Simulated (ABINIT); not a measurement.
HCl:

```xyz
2
Lattice="0.0000 2.6750 2.8550 2.5150 0.0000 2.8550 2.5150 2.6750 0.0000" Properties=species:S:1:pos:R:3 pbc="T T T"
Cl    2.5150    2.6750    2.8550
H     0.0000    0.0000    0.0000
```

- Program: ABINIT 10.8.3 (patched build)
- Task: single point
- Functional: PBE
- Potentials or basis: JTH PAW PBE v2.0
- Cutoff: 680 eV
- k mesh: 9 × 9 × 9
- Occupations: fermi-dirac, width 0.05 eV
- Spin: no spin polarisation

On this cell: pressure -9.2 GPa; largest force under 0.003 eV/Å; band gap on the k mesh none (metal or under the smearing width).

The same run follows on a disturbed copy (atoms moved at random, drawn with an rms of 0.05 Å):

```
Cl H
1.0
     0.00000    2.67500    2.85500
     2.51500    0.00000    2.85500
     2.51500    2.67500    0.00000
Cl H
1 1
Direct
  0.49371 0.49186 0.50811
  0.00358 0.01253 0.99883
```

Problem. What changes?

Solution. The energy (extrapolated to zero smearing) moves by -4.7 meV/atom; pressure -9.2 GPa; largest force 0.234 eV/Å; band gap on the k mesh none (metal or under the smearing width).

Forces on the atoms (eV/Å):
```
Cl  -0.183  0.001 -0.146
H    0.183 -0.001  0.146
```

Stress tensor (GPa, compression positive):
```
-14.37   0.00   0.08
  0.00  -8.35  -0.02
  0.08  -0.02  -4.85
```

The energy falls, though the first cell shows no forces: that form is unstable against this distortion, unless noise or another electronic state is at work.

Timing: of two timed runs behind this (PBE single point; inputs of 2 atoms), the shorter took 39 s of wall time and the longer 1.7 min, on one thread of AMD EPYC 7R13 (Zen 3). Launch command: `abinit run.abi > log 2>&1`. The hosts were shared, so the times are rough.
